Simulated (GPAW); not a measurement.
The system is CuPd (Skaergaardite).

```xyz
2
Lattice="2.9880 0.0000 0.0000 0.0000 2.9880 0.0000 0.0000 0.0000 2.9880" Properties=species:S:1:pos:R:3 pbc="T T T"
Pd    1.4940    1.4940    1.4940
Cu    0.0000    0.0000    0.0000
```

- Program: GPAW 26.7.0
- Task: single point
- Functional: PBE
- Potentials or basis: GPAW PAW data sets (gpaw-data 1.2.1)
- Cutoff: 600 eV
- Basis: pw
- k mesh: 9 × 9 × 9
- Occupations: fermi-dirac, width 0.05 eV
- Spin: no spin polarisation

On this cell: pressure 5.1 GPa; largest force zero by symmetry; band gap on the k mesh none (metal or under the smearing width).

The same run follows on a disturbed copy (atoms moved at random, drawn with an rms of 0.05 Å):

```
CELL_PARAMETERS angstrom
2.98800 0.00000 0.00000
0.00000 2.98800 0.00000
0.00000 0.00000 2.98800
ATOMIC_POSITIONS crystal
Pd 0.49951 0.48933 0.50695
Cu 0.98603 0.98765 0.99459
```

What does the disturbed cell give?

The energy (extrapolated to zero smearing) moves by +5.2 meV/atom; pressure 5.3 GPa; largest force 0.384 eV/Å; band gap on the k mesh none (metal or under the smearing width).

Forces in eV/Å, atoms in the order of the input:
```
Pd  -0.281 -0.036 -0.258
Cu   0.281  0.035  0.258
```

Stress tensor (GPa, compression positive):
```
5.27 0.03 0.22
0.03 5.42 0.03
0.22 0.03 5.29
```

Caveats: with these Cu and Au data sets, volumes or pressures lay over 1.5 % or 2 GPa off other programs in two to four cells of ten.

Of two timed runs behind this (PBE single point; inputs of 2 atoms), the shorter needed 17 s of wall time and the longer 2.6 min, on one thread of Arm Neoverse V2. The hosts were shared with other jobs.
